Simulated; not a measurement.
ThPb₃, space group Pm-3m, a comparison of functionals at one structure

Computed with an electronic-structure code through its Python package.

At the Python prompt:
```pycon
>>> from dataclasses import dataclass
>>> import dft as az
>>> import pandas as pd
>>> @dataclass(frozen=True)
... class Options:
...     max_iterations: int = 200
...     n_empty: int = 8
...     ecut: int = 470
...     smearing: str = "gaussian"
...
>>> opts = Options()
>>> structure = (
...     az.Lattice.of((4.855, 0.0, 0.0), (0.0, 4.855, 0.0), (0.0, 0.0, 4.855))
...     .atom("Th", (0.0, 0.0, 0.0))
...     .atom("Pb", (0.0, 0.5, 0.5))
...     .atom("Pb", (0.5, 0.0, 0.5))
...     .atom("Pb", (0.5, 0.5, 0.0))
... )
>>> [site.symbol for site in structure.resolved().sites]
['Th', 'Pb', 'Pb', 'Pb']
>>> calculation = (
...     structure.calculation()
...     .scf(max_iterations=opts.max_iterations, extra_bands=opts.n_empty, algorithm="direct_min")
...     .basis(opts.ecut)
...     .kpoints(6)
...     .occupations(opts.smearing)
... )
>>> rows = []
>>> for value in ["blyp", "lda", "pbesol"]:
...     report = calculation.functional(value).run(threads=1, backend="cpu").report
...     rows.append((value, report["free_energy_ev"] / len(report["lattice"]["sites"]), report["n_iterations"], report["n_kpoints"]))
...
>>> table = pd.DataFrame(rows, columns=["functional", "F/atom (eV)", "iterations", "k-points"])
>>> table.round(5)
  functional  F/atom (eV)  iterations  k-points
0       blyp -12267.46140           6        20
1        lda -11920.15754           7        20
2     pbesol -12080.51755           7        20
```

Reading the output:
- BLYP can be off by several per cent in the lattices of metals, and by several GPa in the pressure at a fixed cell.
- The mesh is modest for a metal, so energies can be off by several to tens of meV an atom and pressures by half a GPa or more; differences at equal mesh fare better.
- Spin-orbit coupling, which matters for elements this heavy, is left out.
- The starting cell is as deposited in a crystallographic database; the results hold for this polymorph, which needn't be the stable one.
- Total energies of different functionals can't be compared; pressures, moments and gaps at this one structure can.
- Wall time of the script: 76 s on 1 thread of Arm Neoverse V1 (shared host), peak memory 0.61 GiB.
